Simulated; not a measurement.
## As: the effect of functional

Crystal: As.

```xyz
4
Lattice="1.8371 -5.5364 0.0000 1.8371 5.5364 0.0000 0.0000 0.0000 4.4996" Properties=species:S:1:pos:R:3 pbc="T T T"
As    1.8371    1.2180    2.5198
As    1.8371   -4.3184    4.2296
As    1.8371   -1.2180    1.9798
As    1.8371    4.3184    0.2700
```

This isn't the form of As at room conditions, which is rhombohedral.

The cell isn't the ideal one: volume scaled by 1.02.

Alike in all runs:

- Program: an electronic-structure code
- Task: single point
- Potentials or basis: all-electron LAPW, scalar-relativistic
- Cutoff: 270 eV (chosen from the basis error)
- Basis error allowed: 0.002 eV/atom
- k mesh: 8 × 8 × 6
- Occupations: fermi-dirac, width 0.05 eV
- Spin: no spin polarisation

| functional | gap on the mesh (eV) | pressure (GPa) | largest force (eV/Å) |
| --- | --- | --- | --- |
| LDA | 0.05 | -3.1 | 0.32 |
| PBEsol | 0.06 | -1.6 | 0.21 |
| r2SCAN | ? | ? | ? |

Question: What does the run with functional r2SCAN give?

Answer: gap on the mesh 0.17 eV; pressure 0.0 GPa; largest force 0.51 eV/Å.

A k mesh can miss the band edges.

Wall times with 4 atoms in the input: r2SCAN single point, 52 s; LDA single point, 53 s; PBEsol single point, 58 s. They ran on 2 threads of Arm Neoverse V1. Each time covers all that its run computed. The hosts were shared, and the program was a development build.
